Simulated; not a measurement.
# InF3: the band gap up the ladder of functionals

The task here is to estimate one member of a computed series from the others.

The runs shown are made with an electronic-structure code. PAW datasets, plane waves. No spin polarisation and no zero-point or thermal motion.

**Starting point**

The cell was relaxed beforehand with r2SCAN.

Space group R-3c (No. 167), trigonal; conventional cell a = 5.297 Å, c = 14.601 Å, 14.78 Å³ an atom. Near In stand 6 F at 2.08 Å; near F stand 2 In at 2.08 Å.

Coordinates:

```
In F
1.0
     2.64852    1.52912    4.86698
    -2.64852    1.52912    4.86698
     0.00000   -3.05825    4.86698
In F
2 6
Cartesian
  0.0000 0.0000 0.0000
  0.0000 0.0000 7.3005
  0.7041 1.5291 8.5172
  -1.6763 -0.1548 8.5172
  0.9722 -1.3743 8.5172
  -0.7041 -1.5291 6.0837
  1.6763 0.1548 6.0837
  -0.9722 1.3743 6.0837
```

The first run:

Input file input.yaml:

```yaml
crystal:
  lattice:
    - [2.6485184856, 1.5291228606, 4.8669758869]
    - [-2.6485184856, 1.5291228606, 4.8669758869]
    - [0.0, -3.0582457213, 4.8669758869]
  atoms:
    - { symbol: In, position: [0.0, 0.0, 0.0] }
    - { symbol: In, position: [0.5, 0.5, 0.5] }
    - { symbol: F, position: [0.8829235505, 0.6170764495, 0.25] }
    - { symbol: F, position: [0.25, 0.8829235505, 0.6170764495] }
    - { symbol: F, position: [0.6170764495, 0.25, 0.8829235505] }
    - { symbol: F, position: [0.1170764495, 0.3829235505, 0.75] }
    - { symbol: F, position: [0.75, 0.1170764495, 0.3829235505] }
    - { symbol: F, position: [0.3829235505, 0.75, 0.1170764495] }
kpoints:
  mp_grid: { grid: [6, 6, 6] }
  band_path:
    path:
      - [[0.0, 0.0, 0.0], [0.5, 0.5, 0.5], [0.7675258755148, 0.2324741244852, 0.5]]
      - [[0.5, -0.2324741244852, 0.2324741244852], [0.5, 9.518448828978e-17, 9.438198446192e-17], [0.0, 0.0, 0.0], [0.3662370622426, -0.3662370622426, 5.216356877385e-18]]
      - [[0.6337629377574, -2.545832761139e-17, 0.3662370622426], [0.5, -5.531088386072e-17, 0.5], [0.0, 0.0, 0.0]]
    npoints: 10
hamiltonian:
  xc: pbe
scf:
  occupations: { method: fermi_dirac, width: 0.02 }
  n_extra_bands: 6
output:
  forces: true
  stress: true
  eigenvalues: true
```

Run with:

```console
$ dft run input.yaml --threads 4 --pin off --max-ram 7372MiB --backend cpu --events-out ev --progress --plain --runs-dir out
```

Among the steps run: PBE bands along the symmetry lines; r2SCAN; Single point with HSE06; PBE+SOC; PBE0; Single point with LDA; Single point with DDH-PBE0; Hartree-Fock at the same geometry.

One of the session's tables, all rows but one given; the rest of the session is left out.

| level | gap (eV) |
| --- | --- |
| PBE | 4.33 |
| r2SCAN | 5.13 |
| HSE06 | ? |
| PBE+SOC | 4.34 |
| PBE0 | 7.21 |
| LDA | 4.06 |
| DDH-PBE0 | 9.28 |
| Hartree-Fock | 16.39 |

Q: Estimate the row for HSE06 from the others.

As computed: gap (eV): 6.46. In the column «gap (eV)» it lies between r2SCAN (5.13) and PBE0 (7.21).

Meshes: PBE 6×6×6, r2SCAN 6×6×6, HSE06 4×4×4, PBE+SOC 6×6×6, PBE0 4×4×4, LDA 6×6×6, DDH-PBE0 4×4×4, Hartree-Fock 4×4×4

Against HSE06, PBE is short by 2.13 eV, at 67 % of it, and r2SCAN 80 %. PBE0 lies 0.76 eV above HSE06, which differs from it by screening the long-range exchange.

Limits of these values: Warnings in the runs' records: stress scf threshold loose, stress exchange threshold loose.

Time and hardware: 8 timed runs behind this (inputs of 8 atoms) needed 3.1 s to 2 min of wall time each (median 62 s), on 4 threads of Arm Neoverse V1. Of these: LDA single point, 3.1 s; PBE band structure, 4.3 s; r2SCAN single point, 6.7 s; PBE0 single point, 97 s; HSE06 single point, 97 s. The times give a sense of scale, and aren't a controlled comparison. The hosts were shared, and the program was a development build.
